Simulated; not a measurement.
Runs of the program on Si. The structure is hexagonal, space group P6_3/mmc (No. 194). Conventional cell: a = 3.831 Å, b = 3.831 Å, c = 6.333 Å, α = 90.00°, β = 90.00°, γ = 120.00°. Si (site symmetry 3m) is surrounded by 4 Si at 2.35 to 2.37 Å. This isn't the form of Si at room conditions, which is diamond.

```csv
screening (1/Å),gap on the mesh (eV),pressure (GPa),largest force (eV/Å)
0.1,(b),0.1,0.08
0.2,1.02,(a),0.08
0.6,0.57,1.1,0.08
0.3,0.83,0.5,0.08
0.4,0.72,0.8,0.09
0.15,1.14,0.2,0.08
```

Alike in all rows: task single point; level HSE06 form with a typed share of exact exchange; potentials or basis built-in PAW; no spin polarisation; cell as given; k mesh 4 × 4 × 2; cutoff (eV) 420; smearing fermi-dirac 0.05 eV; the mesh is coarse, so values aren't converged.

**Question.** Fill in the values left out.

**Answer.** (a) 0.3; (b) 1.30.

Caveats: all runs use coarse meshes; the PAW data sets come from PBE, with cores solved anew for the run's functional, which leaves a small shift of forces and pressure; the thresholds are loose for stress.

A k mesh can miss the band edges.

Time and hardware: 6 timed runs behind this (inputs of 4 atoms) needed 5.3 to 9.9 s of wall time each (median 9 s), on 2 threads of Arm Neoverse V2 or Intel Xeon at 2.7 GHz. The hosts were shared with other jobs. The program was a development build.
